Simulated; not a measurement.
# AgAu under changes of volume

One of the cells (17.522 Å³/atom); the others are scaled copies at fixed shape and fractional positions:

```
Au Ag
1.0
     2.93517    0.00000    0.00000
    -1.46758    2.54193    0.00000
     0.00000    0.00000    4.69691
Au Ag
1 1
Cartesian
  1.4676 0.8473 0.0000
  0.0000 0.0000 2.3485
```

The cell comes from a database or a generator and needn't be the stable form of this composition.

```yaml
Program: an electronic-structure code
Functional: HSE06
Potentials_or_basis: built-in PAW
Cutoff: "420 eV (not typed: the program's choice for these potentials)"
k_mesh: 6 × 6 × 4
Occupations: fermi-dirac, width 0.05 eV
Spin: no spin polarisation
```

| volume (Å³/atom) | energy over the lowest point (meV/atom) | pressure (GPa) |
| --- | --- | --- |
| 16.470 | ? | ? |
| 16.821 | 21.48 | 7.4 |
| 17.171 | 8.32 | 4.4 |
| 17.522 | 1.47 | 1.8 |
| 17.872 | 0.00 | -0.5 |
| 18.223 | 3.22 | -2.5 |
| 18.573 | 10.29 | -4.1 |

Task: What does the run at 16.470 Å³/atom give?

Result: Energy over the lowest point 41.74 meV/atom; pressure 10.7 GPa.

Worked out: A Birch-Murnaghan fit of order 3 (a polynomial in V^(-2/3)) to the other rows has its minimum at 17.80 Å³/atom with B0 = V·E''(V) = 111 GPa and B' = 7.1 at fixed shape and positions, which overstates the stiffness. It gives 42.07 meV/atom at 16.470 Å³/atom, against the run's 41.74, and -dE/dV = 11.3 GPa, against 10.7.

Energies are extrapolated to zero smearing.

Caveats: all runs use coarse meshes; the PAW data sets come from PBE, with cores solved anew for the run's functional, which leaves a small shift of forces and pressure; the thresholds are loose for stress.

Cost: 7 timed runs behind this (HSE06 single point; inputs of 2 atoms) needed 10 to 14 s of wall time each (median 11 s), on one NVIDIA H100 GPU, with 2 threads of AMD EPYC 7R13 (Zen 3). The hosts were shared, so the times are rough. The program was a development build.
